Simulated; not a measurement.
**MnO: the effect of functional**

Crystal: MnO.

```
CELL_PARAMETERS angstrom
0.00000 2.17851 2.17851
2.17851 0.00000 2.17851
2.17851 2.17851 0.00000
ATOMIC_POSITIONS crystal
Mn 0.00000 0.00000 0.00000
O 0.50000 0.50000 0.50000
```

The cell is a database's computed one.

The cell isn't the ideal one: volume scaled by 0.94.

Alike in all runs:

* Program: an electronic-structure code
* Task: single point
* Potentials or basis: all-electron LAPW, scalar-relativistic
* Basis error allowed: 0.001 eV/atom
* k mesh: 10 × 10 × 10
* Occupations: fermi-dirac, width 0.05 eV
* Spin: collinear spin, ferromagnetic start
* Starting moments: [4.0, 0.0] μB

| functional | cutoff | pressure (GPa) | moment (μB) |
| --- | --- | --- | --- |
| LDA | 338 eV (chosen from the basis error) | -12.4 | 4.36 |
| PBEsol | 339 eV (chosen from the basis error) | ? | ? |
| r2SCAN | 339 eV (chosen from the basis error) | 11.1 | 4.97 |

Task: What does the run with functional PBEsol give?

Result: Pressure -2.1 GPa; moment 4.53 μB.

Caveats: a cell with one magnetic atom can't hold antiferromagnetic order, which such compounds often take.

Wall time of the runs with 2 atoms in the input: PBEsol single point, 8.2 s; LDA single point, 10 s; r2SCAN single point, 16 s. They ran on 2 threads of Intel Xeon at 2.6 GHz (Ice Lake). Each time covers all that its run computed. The hosts were shared, so the times are rough. The program was a development build.
